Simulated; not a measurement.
KBaYB2O6: a ladder of calculations

Cell of run 1: a computed structure from the Materials Project (it need not be an observed phase), atoms as given.

```cif
data_KBaYB2O6
_symmetry_space_group_name_H-M 'R3m:H'
_symmetry_Int_Tables_number 160
_cell_length_a 5.4740
_cell_length_b 5.4740
_cell_length_c 18.1709
_cell_angle_alpha 90.000
_cell_angle_beta 90.000
_cell_angle_gamma 120.000
loop_
_atom_site_label
_atom_site_type_symbol
_atom_site_symmetry_multiplicity
_atom_site_Wyckoff_symbol
_atom_site_fract_x
_atom_site_fract_y
_atom_site_fract_z
K K 3 a 0.0000 0.0000 0.7802
Ba Ba 3 a 0.0000 0.0000 0.2077
Y Y 3 a 0.0000 0.0000 0.0020
B4 B 3 a 0.0000 0.0000 0.4132
B5 B 3 a 0.0000 0.0000 0.5898
O6 O 9 b 0.2941 0.1470 0.4129
O9 O 9 b 0.7068 0.8534 0.5892
```

One atom of each set is listed; the run and its k-mesh use a cell of 11 atoms with edges of 6.83, 6.83, 6.83 Å.

All runs are DFT with the program (plane waves and PAW, scalar-relativistic unless spin–orbit coupling is named, Γ-centred meshes, Fermi–Dirac smearing where given) in this cell.

Run 1: PBE, atoms as given; 420 eV, 5×5×5 k-points, smearing 0.02 eV.
Run 2: r2SCAN, atoms as given; 500 eV, 5×5×5 k-points, smearing 0.02 eV.
Run 3: PBE with spin–orbit coupling, atoms as given; 420 eV, 5×5×5 k-points, smearing 0.02 eV.

(1) What does each run give, and what moves the gradients most?

Results:

(1) 

```csv
run,K V_zz (η),Ba V_zz (η),Y V_zz (η),O9 V_zz (η)
1,3.24 (0.00),9.41 (0.00),-2.89 (0.00),-4.86 (0.94)
2,3.42 (0.00),9.87 (0.00),-3.07 (0.00),-5.13 (0.88)
3,3.24 (0.00),9.43 (0.00),-2.89 (0.00),-4.86 (0.94)
```

V_zz in 10²¹ V/m²; 4 of the 7 sets of like atoms are followed. Against run 1, the gradient tensors on these sites move by at most 0.46 in run 2 (Ba), 0.03 in run 3 (Ba). Taken one at a time, the functional (r2SCAN with its higher cutoff) moves the tensors on these sites by up to 0.46 (largest principal value of the change, on Ba), spin–orbit coupling by 0.03 (Ba).

In run 2 the atoms aren't at the calculated equilibrium (largest force 0.28 eV/Å).

Time and hardware: 3 timed runs behind this (inputs of 11 atoms) took 50 s to 5.2 min of wall time each, on one thread of Intel Xeon Platinum 8488C (Sapphire Rapids). Launch command: `dft run input.yaml --threads 1 --pin off --max-ram 2560MiB --backend cpu --events-out ev --progress --plain --runs-dir out`. The hosts were shared, so the times are rough. The program was a development build.
